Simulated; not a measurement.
GdIn3:

```xyz
4
Lattice="4.6393 0.0000 0.0000 0.0000 4.6393 0.0000 0.0000 0.0000 4.6393" Properties=species:S:1:pos:R:3 pbc="T T T"
Gd    0.0000    0.0000    0.0000
In    2.3197    2.3197    0.0000
In    0.0000    2.3197    2.3197
In    2.3197    0.0000    2.3197
```

The cell comes from a database or a generator and needn't be the stable form of this composition.

Base run:

| Quantity | Value |
| --- | --- |
| Program | unnamed code |
| Functional | r2SCAN |
| Potentials or basis | all-electron LAPW, scalar-relativistic |
| Cutoff | 170 eV (chosen from the basis error) |
| Basis error allowed | 0.002 eV/atom |
| k mesh | 6 × 6 × 6 |
| Occupations | fermi-dirac, width 0.05 eV |
| Spin | collinear spin, ferromagnetic start |
| Starting moments | [7.0, 0.0, 0.0, 0.0] μB |

Its results: pressure -0.2 GPa; net moment 7.06 μB per cell; site moments Gd +7.16; In -0.04 μB.

The run is repeated on the same cell with these changes: functional from r2SCAN to LDA. What comes out?

Pressure -4.2 GPa; net moment 7.00 μB per cell; site moments Gd +7.01; In -0.01 μB.

Caveats: an open f shell can end in a state above the lowest.

Wall times with 4 atoms in the input: LDA band structure, 81 s; r2SCAN band structure, 2.4 min. They ran on 4 threads of Intel Xeon at 2.5 GHz (Skylake/Cascade Lake). The times give a sense of scale, and aren't a controlled comparison. The hosts were shared with other jobs. The program was a development build.
